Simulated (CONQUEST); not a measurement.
# InP under changes of volume

One of the cells (25.167 Å³/atom); the others are scaled copies at fixed shape and fractional positions:

```
In P
1.0
     4.14435    0.00000    0.00000
     0.00000    4.14435    0.00000
     0.00000    0.00000    5.86100
In P
2 2
Direct
  0.00000 0.00000 0.00000
  0.50000 0.50000 0.50000
  0.00000 0.50000 0.25000
  0.50000 0.00000 0.75000
```

| Property | Result |
| --- | --- |
| Program | CONQUEST 1.3 |
| Functional | PBE |
| Potentials or basis | PseudoDojo NC PBE, SZP, grid of 40 × 40 × 60 points |
| k mesh | 7 × 7 × 5 |
| Occupations | fermi-dirac, width 0.05 eV |
| Spin | no spin polarisation |

```csv
volume (Å³/atom),energy over the lowest point (meV/atom),pressure (GPa),gap on the mesh (eV)
23.657,124.06,11.9,1.53
24.160,89.89,9.9,1.38
24.663,61.53,8.1,1.22
25.167,38.87,6.3,1.08
25.670,?,?,?
26.173,8.74,3.4,0.80
26.677,0.00,2.2,0.67
```

Question: What does the run at 25.670 Å³/atom give?

Answer: Energy over the lowest point 21.42 meV/atom; pressure 4.8 GPa; gap on the mesh 0.94 eV.

Worked out: A Birch-Murnaghan fit of order 3 (a polynomial in V^(-2/3)) to the other rows has no minimum within the range. It gives 21.47 meV/atom at 25.670 Å³/atom, against the run's 21.42, and -dE/dV = 4.8 GPa, against 4.8. A straight line through the other rows of the gap, of slope -7.17 eV per unit of ln V, gives 0.94 eV, against the run's 0.94.

Energies are extrapolated to zero smearing.

Caveats: the atomic basis is small; spin-orbit coupling is left out, which moves the levels of the heavy elements; an odd mesh through Γ misses points on the zone boundary, where band edges often lie; the basis of atomic orbitals isn't converged, which shifts pressures, moduli and gaps; the run breaks the cell's symmetry a little (some runs).

Run times: 7 timed runs behind this (PBE equation of state) took 31 to 32 s of wall time each (median 31 s), on one thread of Intel Xeon Platinum 8488C (Sapphire Rapids). Launch command: `Conquest`. The hosts were shared with other jobs, which can slow a run.
